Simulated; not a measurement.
WS2, a slab with vacuum:

```xyz
12
Lattice="3.1831 0.0000 0.0000 -1.5916 2.7567 0.0000 0.0000 0.0000 35.1806" Properties=species:S:1:pos:R:3 pbc="T T T"
W     0.0000    1.8378   20.8380
W     0.0000    1.8378    7.8593
W     1.5916    0.9189   27.3212
W     1.5916    0.9189   14.3425
S     0.0000    1.8378   28.8885
S     0.0000    1.8378   15.9024
S     1.5916    0.9189   22.3967
S     1.5916    0.9189    9.4193
S     0.0000    1.8378   25.7613
S     0.0000    1.8378   12.7839
S     1.5916    0.9189   19.2781
S     1.5916    0.9189    6.2921
```

Base run:

```yaml
Program: an electronic-structure code
Functional: LDA
Potentials_or_basis: all-electron LAPW, scalar-relativistic
Cutoff: 260 eV (chosen from the basis error)
Basis_error_allowed: 0.002 eV/atom
k_mesh: 10 × 10 × 1
Occupations: fermi-dirac, width 0.05 eV
Spin: no spin polarisation
```

Its results: band gap on the k mesh 1.35 eV, indirect (least direct gap 2.09 eV); largest force 0.538 eV/Å.

The run is repeated on the same cell with these changes: functional from LDA to r2SCAN. What comes out?

Band gap on the k mesh 1.55 eV, indirect (least direct gap 2.23 eV); largest force 0.165 eV/Å.

r2SCAN gives the wider gap, since meta-GGAs in the generalised Kohn-Sham scheme recover part of the derivative discontinuity.

Caveats: spin-orbit coupling is left out, which moves the levels of the heavy elements.

A k mesh can miss the band edges.

Wall time of the runs with 12 atoms in the input: LDA band structure, 48 s; r2SCAN band structure, 49 s. They ran on 8 threads of Intel Xeon 6975P-C (Granite Rapids). Launch command: `dft run input.yaml --threads 8 --pin off --max-ram 24576MiB --backend cpu --events-out ev --progress --plain --runs-dir out`. This isn't a like-for-like benchmark. The hosts were shared, so the times are rough. The program was a development build.
